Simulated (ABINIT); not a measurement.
A run of ABINIT 10.8.3 (patched build) is set up as follows.

The input run.abi:

```
# Datasets: one volume each
ndtset 7
getwfk -1
scalecart1 3*0.9795861087
scalecart2 3*0.9864848297
scalecart3 3*0.9932883884
scalecart4 3*1.0000000000
scalecart5 3*1.0066227096
scalecart6 3*1.0131594038
scalecart7 3*1.0196128224

# Pseudopotentials
pp_dirpath "./"
pseudos "V.upf"

# Structure
acell 3*1.0
rprim
    -2.8617067568     2.8617067568     2.8617067568
     2.8617067568    -2.8617067568     2.8617067568
     2.8617067568     2.8617067568    -2.8617067568
ntypat 1
znucl 23
natom 1
typat 1
xred
     0.0000000000     0.0000000000     0.0000000000

# Plane-wave basis
ecut 42.0

# k points
kptopt 1
ngkpt 12 12 12
nshiftk 1
shiftk 0.0 0.0 0.0

# Exchange and correlation
ixc -116133

# Bands and occupations
nband 11
occopt 3
tsmear 0.05 eV

# Spin
nsppol 2
spinat
     0.0000000000     0.0000000000     2.0000000000

# SCF cycle
nstep 100
tolvrs 1.0e-10

# Output
iomode 3
prtwf 1
prtden 0
prteig 0
prtebands 0
```

Potentials or basis: PseudoDojo NC SR PBEsol v0.4.1 standard.

The run is started by

```console
$ abinit run.abi > log 2>&1
```

(1) Estimate the bulk modulus.

(2) Estimate the equilibrium volume.

Results:

(1) 195 GPa (rough).

(2) 12.95 Å³/atom (rough: see the caveat).

Caveat: pressures at fixed basis lie under the slope of the energies; the minimum lies near or beyond the end of the volumes run.

Run time: a run of the PBEsol equation of state behind this needed 5.3 min on one thread of Arm Neoverse V1. The host was shared with other jobs, which can slow a run.
